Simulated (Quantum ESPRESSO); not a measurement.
MnI2:

```
I Mn
1.0
     4.16000    0.00000    0.00000
    -2.08000    3.60267    0.00000
     0.00000    0.00000    6.82000
I Mn
2 1
Direct
  0.66667 0.33333 0.75000
  0.33333 0.66667 0.25000
  0.00000 0.00000 0.00000
```

Base run:

- Program: Quantum ESPRESSO 7.5
- Functional: LDA
- Potentials or basis: GBRV 1.5 LDA
- Cutoff: 612 eV
- Density cutoff: 4898 eV
- k mesh: 7 × 7 × 4
- Occupations: fermi-dirac, width 0.05 eV
- Spin: collinear spin, ferromagnetic start
- Starting moments: [0.0, 0.0, 4.0] μB

Its results: band gap on the k mesh 0.89 eV, indirect (least direct gap 1.03 eV); pressure -4.0 GPa; net moment 5.00 μB per cell; site moments I +0.11; Mn +4.45 μB; largest force 0.656 eV/Å.

Task: The run is repeated on the same cell with these changes: functional from LDA to PBEsol; potentials or basis from GBRV 1.5 LDA to GBRV 1.5 PBEsol. What comes out?

Result: Band gap on the k mesh 1.14 eV, indirect (least direct gap 1.29 eV); pressure -2.5 GPa; net moment 5.00 μB per cell; site moments I +0.10; Mn +4.49 μB; largest force 0.528 eV/Å.

Caveats: spin-orbit coupling is left out, which moves the levels of the heavy elements; the cell's inner coordinates are idealised or old, which leaves forces on the atoms; this functional lacks dispersion, which binds the layers, so the pressure and a relaxed spacing across them are unreliable (some runs).

Wall-clock times with 3 atoms in the input: PBEsol band structure, 3.4 min; LDA band structure, 3.5 min. They ran on 2 MPI ranks of Arm Neoverse V1. The times give a sense of scale, and aren't a controlled comparison. The hosts were shared with other jobs.
